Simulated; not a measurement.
Donors, acceptors and traps in AlP (P6_3mc)

Plane-wave DFT, PBE, scalar-relativistic PAW potentials, cutoff 420 eV, no spin-orbit coupling; collinear spin where a cell may carry moments. Host AlP (P6_3mc), Kohn–Sham gap 1.96 eV. Supercells of the given numbers of host atoms, atoms relaxed at the host's cell, one site and start each; cells this small leave errors of tenths of an eV. Charged cells carry image-charge and alignment terms; levels count from the valence band top.

| defect | host atoms | levels between neighbouring charges (eV) |
| --- | --- | --- |
| Ga on an Al site (b) | 48 | (+1/0) under the valence top, (0/-1) over the conduction bottom |
| In on an Al site (b) | 48 | (+1/0) under the valence top, (0/-1) over the conduction bottom |
| Mg on an Al site (b) | 48 | (+1/0) under the valence top, (0/-1) 0.07 |
| Sb on a P site (b) | 48 | (+1/0) under the valence top, (0/-1) over the conduction bottom |
| Si on an Al site (b) | 48 | (+1/0) 1.79, (0/-1) over the conduction bottom |
| Al vacancy (site b) | 48 | (0/-1) 0.44, (-1/-2) 0.87, (-2/-3) 1.24 |
| Fe on an Al site (b) | 48 | (+1/0) under the valence top, (0/-1) 0.97 |

**Question.** Which charge does each defect take with the Fermi level 0.1 eV inside either band edge, and what does it do to the carriers?

**Answer.** A charge q is lowest where E(q) + qE_F is least, so a level marks the Fermi energy at which two charges cost the same; where a level to a lower charge lies under the one before it, the charge between is skipped.
- Ga on an Al site (b): 0 near the valence top, 0 near the conduction bottom; neutral across this gap.
- In on an Al site (b): 0 near the valence top, 0 near the conduction bottom; neutral across this gap.
- Mg on an Al site (b): -1 near the valence top, -1 near the conduction bottom; acceptor with its level within 0.2 eV of the valence band or below it (partly filled band).
- Sb on a P site (b): 0 near the valence top, 0 near the conduction bottom; neutral across this gap.
- Si on an Al site (b): +1 near the valence top, 0 near the conduction bottom; donor with its level within 0.2 eV of the conduction band or above it (partly filled band).
- Al vacancy (site b): 0 near the valence top, -3 near the conduction bottom; deep acceptor (partly filled band).
- Fe on an Al site (b): 0 near the valence top, -1 near the conduction bottom; deep acceptor (partly filled band).

Where marked, a charge state leaves a partly filled band, of the host or of a defect level that is degenerate or spread by the small cell, so the level is doubtful. Only the charges computed compete, so others of either sign may be missing and a defect may be amphoteric. A level outside the gap means that the carrier costs less in a host band than on the defect. Shallow levels can't be resolved in cells this small, and a functional that widens the gap moves the band edges away from deep levels, so a level near an edge here may be deep in the real crystal.

Spin-orbit coupling, left out, matters for the members with heavy elements.

Cost: about 130 core-minutes for the runs cited, on Arm Neoverse V1, Intel Xeon 6975P-C (Granite Rapids), Intel Xeon Platinum 8559C (Emerald Rapids) (shared hosts).